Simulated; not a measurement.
The following input was run with an electronic-structure code.

```yaml
crystal:
  lattice:
    - [1.9052976451, 1.1000241083, 3.0543332198]
    - [-1.9052976451, 1.1000241083, 3.0543332198]
    - [0.0, -2.2000482165, 3.0543332198]
  atoms:
    - { symbol: Cu, position: [0.01130603, 0.01130603, 0.01130603], spin: 1.0 }
    - { symbol: Cl, position: [0.75569264, 0.75569264, 0.75569264] }
basis:
  ecutwfc: 420
kpoints:
  mp_grid: { grid: [6, 6, 6] }
hamiltonian:
  xc: pbe
scf:
  occupations: { method: gaussian, width: 0.1 }
  lower_state_search: "off"
output:
  forces: true
  stress: true
  eigenvalues: true
  populations: true
magnetization:
  spin_polarized: true
```

Run as
```bash
dft run input.yaml --threads 1 --pin off --max-ram 2560MiB --backend cpu --events-out ev --progress --plain --runs-dir out
```

These are results of an electronic-structure code, DFT PBE, scalar-relativistic, plane waves, PAW, not measurements.

Abridged output:

```
Pseudopotentials: kind: paw
Pseudopotential: Cu, paw, valence charge 19, recommended cutoff 420 eV (normal)
Pseudopotential: Cl, paw, valence charge 7, recommended cutoff 420 eV (normal)
Functional definition: PBE
Crystal: 2 atoms, lattice volume = 38.409 Å³
Basis set: ecut = 420 eV, 737 PW (Γ), exchange–correlation on 54×54×54 points (8 copies of the dense FFT grid, shifted against one another)
Bands: 18, of which v1, the nominal top of the filled ones, is band 13 counted from 1 (12 counted from 0)
Symmetry: 6 space group operations
Space group: R3m (ITA 160), of the structure as read, at distance tolerance 3.4e-5 Å
Magnetic group: BNS 160.65 (UNI 1295), of the structure as read, at distance tolerance 3.4e-5 Å
k-points: 32 of 216 (time reversal used)
Initial density: superposition of atomic densities (chi_scale 0.1, normalization cell, long waves kept (reshape's long-wave potential 0.00 eV rms))
Starting moments: Σ|m| = 1 μB on 1 of 2 sites
Initial wavefunctions: pseudopotential atomic-orbital guess
Functional: x = pbe(κ = 0.804, μ = 0.21951497), c = pbe(β = 0.06672455)
SCF iter   1: F=—  HF=-7705.996010 eV  |F-HF|=—  |Δ(HF+E_count)|=         —  Δρ=1.20e-1 (↑3.71e-2 ↓1.20e-1) dr2=2.95e0  dr2_m=1.99e0  M=0.000 μB ∫|m|=0.103 μB  β_m=0.30  ethr=3.10e-3  ⟨swp⟩=5.0  Hψ=5332  notcnv=0
SCF iter   2: F=—  HF=-7705.376792 eV  |F-HF|=—  |Δ(HF+E_count)|=   6.19e-1  Δρ=6.93e-2 (↑6.93e-2 ↓3.61e-2) dr2=2.22e-1  dr2_m=9.41e-1  M=0.006 μB ∫|m|=0.119 μB  β_m=0.30  ethr=3.10e-3  ⟨swp⟩=3.5  Hψ=2964  notcnv=0  defer=64
SCF iter   3: F=—  HF=-7705.352425 eV  |F-HF|=—  |Δ(HF+E_count)|=   2.44e-2  Δρ=4.18e-2 (↑3.60e-2 ↓4.18e-2) dr2=5.46e-2  dr2_m=5.21e-1  M=0.000 μB ∫|m|=0.081 μB  β_m=0.30  ethr=8.55e-4  ⟨swp⟩=2.7  Hψ=2588  notcnv=0  defer=62
SCF iter   4: F=—  HF=-7705.378256 eV  |F-HF|=—  |Δ(HF+E_count)|=   2.58e-2  Δρ=3.10e-2 (↑3.10e-2 ↓2.48e-2) dr2=9.26e-3  dr2_m=2.72e-1  M=0.000 μB ∫|m|=0.065 μB  β_m=0.30  ethr=2.10e-4  ⟨swp⟩=2.0  Hψ=1854  notcnv=0  defer=62
SCF iter   5: F=—  HF=-7705.401992 eV  |F-HF|=—  |Δ(HF+E_count)|=   2.37e-2  Δρ=2.11e-2 (↑2.11e-2 ↓1.95e-2) dr2=6.79e-4  dr2_m=1.45e-1  M=0.000 μB ∫|m|=0.050 μB  β_m=0.30  ethr=3.56e-5  ⟨swp⟩=2.1  Hψ=2143  notcnv=0  defer=62
SCF iter   6: F=—  HF=-7705.411246 eV  |F-HF|=—  |Δ(HF+E_count)|=   9.25e-3  Δρ=1.65e-2 (↑1.65e-2 ↓1.31e-2) dr2=3.01e-3  dr2_m=7.74e-2  M=0.000 μB ∫|m|=0.038 μB  β_m=0.30  ethr=2.61e-6  ⟨swp⟩=2.5  Hψ=1928  notcnv=0  defer=62
Mixer restart at iter 6: flushing history
spin-set hold released at iteration 6 (site moments contracting): the magnetisation degrees of freedom join the quasi-Newton model from the next iteration; the mixer history was flushed
SCF iter   7: F=—  HF=-7705.415129 eV  |F-HF|=—  |Δ(HF+E_count)|=   3.88e-3  Δρ=1.10e-2 (↑1.08e-2 ↓1.10e-2) dr2=3.36e-5  dr2_m=4.18e-2  M=0.000 μB ∫|m|=0.029 μB  β_m=0.65  ethr=2.61e-6  ⟨swp⟩=2.0  Hψ=1666  notcnv=0  defer=62
SCF iter   8: F=—  HF=-7705.441821 eV  |F-HF|=—  |Δ(HF+E_count)|=   2.67e-2  Δρ=1.06e-2 (↑1.06e-2 ↓8.65e-3) dr2=8.85e-2  dr2_m=3.34e-4  M=0.000 μB ∫|m|=0.006 μB  β_m=0.65  ethr=1.29e-7  ⟨swp⟩=4.1  Hψ=3236  notcnv=0  defer=62
SCF iter   9: F=—  HF=-7705.419929 eV  |F-HF|=—  |Δ(HF+E_count)|=   2.19e-2  Δρ=3.04e-4 (↑1.93e-4 ↓3.04e-4) dr2=4.97e-5  dr2_m=6.05e-6  M= 0.000 μB ∫|m|=0.003 μB  β_m=0.82  ethr=1.29e-7  ⟨swp⟩=4.0  Hψ=3491  notcnv=0  defer=62
SCF iter  10: F=—  HF=-7705.419904 eV  |F-HF|=—  |Δ(HF+E_count)|=   2.52e-5  Δρ=1.07e-4 (↑4.09e-5 ↓1.07e-4) dr2=2.55e-6  dr2_m=1.47e-6  M= 0.000 μB ∫|m|=0.001 μB  β_m=0.91  ethr=1.29e-7  ⟨swp⟩=1.6  Hψ=1286  notcnv=0  defer=62
SCF iter  11: F=—  HF=-7705.419906 eV  |F-HF|=—  |Δ(HF+E_count)|=   1.77e-6  Δρ=2.36e-5 (↑1.62e-5 ↓2.36e-5) dr2=6.48e-7  dr2_m=3.71e-8  M= 0.000 μB ∫|m|=0.000 μB  β_m=0.77  ethr=9.80e-9  ⟨swp⟩=2.1  Hψ=1754  notcnv=0  defer=62
SCF iter  12: F=-7705.419906 eV  HF=-7705.419906 eV  |F-HF|=9.07e-9  |Δ(HF+E_count)|=   1.82e-7  Δρ=9.20e-6 (↑9.20e-6 ↓2.89e-6) dr2=2.27e-8  dr2_m=1.05e-8  M= 0.000 μB ∫|m|=0.000 μB  β_m=0.76  ethr=3.85e-10  ⟨swp⟩=7.5  Hψ=5620  notcnv=0
SCF iter  13: F=-7705.419906 eV  HF=-7705.419906 eV  |F-HF|=8.27e-10  |Δ(HF+E_count)|=   8.05e-9  Δρ=2.03e-6 (↑1.56e-6 ↓2.03e-6) dr2=2.07e-10  dr2_m=1.07e-9  M= 0.000 μB ∫|m|=0.000 μB  β_m=0.88  ethr=8.72e-11  ⟨swp⟩=1.8  Hψ=3316  notcnv=0
SCF iter  14: F=-7705.419906 eV  HF=-7705.419906 eV  |F-HF|=3.64e-12  |Δ(HF+E_count)|=   1.48e-9  Δρ=2.43e-7 (↑1.59e-7 ↓2.43e-7) dr2=1.67e-11  dr2_m=1.06e-11  M= 0.000 μB ∫|m|=0.000 μB  ethr=1.00e-12  ⟨swp⟩=1.0  Hψ=3352  notcnv=0
WARN: the starting moments were not kept: the SCF closed with an absolute magnetisation of 3.0e-6 μB, where they sum to 1 μB in size (1 site). That is at most 0.1 of that sum. Measured as dr2_m measures the in/out step, that magnetisation stands 2.4e-12 eV from none, at or under the dr2_threshold of 1.0e-7 eV: it is no larger than a step whose dr2_m would equal this threshold. The system may hold no moment; this SCF shows only that its start led to no more than that. To try another start: raise the starting moments (crystal.atoms[].spin, magnetization.per_species, magnetization.initial_magnetization, or on a non-collinear deck that types none of these the spinor_matrix: blocks that start its ...
SCF 1 converged in 14 iterations: F = -7705.419906 eV  dr2 = 1.67e-11
SCF converged after 14 iterations
Magnetization:  0.0000 μB (13.0000 up, 13.0000 down)
Absolute magnetization: 0.0000 μB (∫|ρ↑−ρ↓|, with the PAW one-centre terms)
Spin contamination: 0.0000 ħ² per cell (⟨S²⟩ above its minimum at these occupations)
Per-site moments (μB) at R_I (Å): [(3.07499085e-7, 0.95388042), (7.20752329e-7, 0.95388042)]
Free energy (F): -7705.419906 eV
Harris-Foulkes:  -7705.419906 eV  (|F-HF|=3.64e-12)
Internal energy: -7705.419905 eV  (E = F + TS)
E sigma→0 (E₀):  -7705.419906 eV
Entropy (-TS):    0.000000 eV ( 0.000 meV/atom)
Fermi energy:    8.104396 eV
--- Per-component energies (eV) ---
  E_band       = -510.459274
  E_kinetic    = 462.516750
  E_local      = -5818.833624  (includes V_loc(G=0)·N_el)
  E_nonlocal   = 436.105227
  E_hartree    = 2560.485092
  E_xc         = -194.277633
  E_vxc        = -234.452499  (∫ρ·V_xc dr)
  E_paw        = -2337.425174  (= ΣΔE_a)
  E_vpaw       = -476.765391  (= ΣTr[D̂ρ^β])
  E_aug_tail   = 0.000371  (compensation charges beyond the density's cutoff)
  E_ewald      = -2813.990914
  E_smearing   =  0.000000  (= −TS)
--- Forces (eV/Å), atoms counted from 1 ---
  atom   1  Cu     0.00000000     0.00000000    -0.01907287
  atom   2  Cl     0.00000000     0.00000000     0.01907356
--- Stress (GPa, compression-positive) ---
        1.939141       0.000000       0.000000
        0.000000       1.939141       0.000000
        0.000000       0.000000       2.190321
  P = ⅓ Tr σ = 2.0229 GPa (20.229 kbar)
--- Band table (eV; the first three rows and the last of 64) ---
  k-point 0 ↑: bands = ["-103.3662", "-60.7960", "-60.7960", "-60.7905", "-9.4079", "2.6655", "2.6655", "2.8279", "6.2012", "6.2012", "7.7368", "7.8088", "7.8088", "8.3886", "14.3459", "14.3459", "14.6283", "19.2502"]
  k-point 1 ↑: bands = ["-103.3662", "-60.7962", "-60.7961", "-60.7906", "-9.2950", "2.1767", "2.6857", "2.8150", "6.1832", "6.1915", "7.2233", "7.6331", "7.6529", "9.4146", "13.9354", "14.7157", "14.8854", "18.5706"]
  k-point 2 ↑: bands = ["-103.3662", "-60.7964", "-60.7961", "-60.7906", "-9.0550", "1.3286", "2.7220", "2.8106", "6.1998", "6.2306", "6.5905", "7.3237", "7.3728", "10.5300", "14.0514", "15.0130", "15.0359", "18.9518"]
  k-point 31 ↓: bands = ["-103.3662", "-60.7962", "-60.7962", "-60.7911", "-8.9044", "1.0375", "2.6533", "2.6533", "6.2896", "6.2896", "6.3842", "7.2386", "7.2386", "10.6095", "14.7334", "14.7334", "14.7810", "19.8165"]
--- Löwdin populations: 2 sites ---
  site symbol q [e]    m [muB]
     0     Cu     18.3998     0.0000
     1     Cl      7.4361     0.0000
  spilling = 0.006315 (of n_electrons = 26.000000)
```

Self-consistency was reached.

It took 9.9 s on 1 thread of Arm Neoverse V1, on a shared host, peak memory 0.31 GiB.

The k mesh is coarse.